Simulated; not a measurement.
The guess for GeSe was made by a generator: random cell by space group and Wyckoff sites (Pmma, No. 51). Lengths were set from tabulated atomic sizes, so they are only a guess.

```
Ge Se
1.0
     6.11990    0.00000    0.00000
     0.00000    3.22276    0.00000
     0.00000    0.00000    5.45153
Ge Se
2 2
Direct
  0.00000 0.50000 0.50000
  0.50000 0.50000 0.50000
  0.25000 0.50000 0.02007
  0.75000 0.50000 0.97993
```

Level of theory: DFT PBE, scalar-relativistic, plane waves, PAW. Cutoff 420 eV, Gaussian smearing, Γ-centred meshes. Cell and atoms relax first on a coarse mesh and then on a finer one. In between, the cell is made exact in the group found at 0.06 Å. In metals the finer mesh still leaves noise of several meV/atom or more. The steps can't lower the symmetry of their start. No spin polarisation.

A guess keeps its type if space group and coordination stay and the shape of the cell changes little (axis ratios within about 15 %, angles within 6°); the volume may change.

Task: Does it keep its structure type, or change into something else?

Result: It doesn't keep its type. The symmetry stays Pmma (No. 51). The volume per atom shrinks by 1.8 %, from 26.9 to 26.4 Å³. The shortest distance goes from 3.03 Å (Ge–Se) to 2.65 Å (Ge–Ge and Se–Se). Counting neighbours within 15 % of an atom's shortest distance, the start has Ge 8, Se 8 and the end Ge 6, Se 4. In detail, at the end Ge has 4 Ge at 2.65–2.71 Å and 2 Se at 2.69 Å; Se has 2 Se at 2.65 Å and 2 Ge at 2.69 Å.

```
Ge Se
1.0
     5.42463    0.00000    0.00000
     0.00000    2.64945    0.00000
     0.00000    0.00000    7.34694
Ge Se
2 2
Direct
  0.00000 0.50000 0.50000
  0.50000 0.50000 0.50000
  0.25000 0.50000 0.18343
  0.75000 0.50000 0.81657
```

The last run used an 8×18×6 mesh (in the run's order of axes) for its 4-atom cell and Gaussian smearing of 0.10 eV. No dispersion correction is applied, so the spacing and binding between layers, chains or molecules are poorly described. A structure relaxed within its symmetry needn't be a true minimum. Another cell of GeSe relaxed alike, in Pnma (a cell as deposited in COD), lies 0.35 eV/atom lower, so this cell isn't the stable form at this level.

Wall-clock times, where recorded: PBE single point (4 atoms), 8 s; PBE cell relaxation (4 runs, 4 to 8 atoms), 92 s to 21 min each. They ran on one thread of Intel Xeon at 2.7 GHz. Launch command: `dft run input.yaml --threads 1 --pin off --max-ram 2560MiB --backend cpu --events-out ev --progress --plain --runs-dir out`. The times give a sense of scale, and aren't a controlled comparison. The hosts were shared, and the program was a development build.
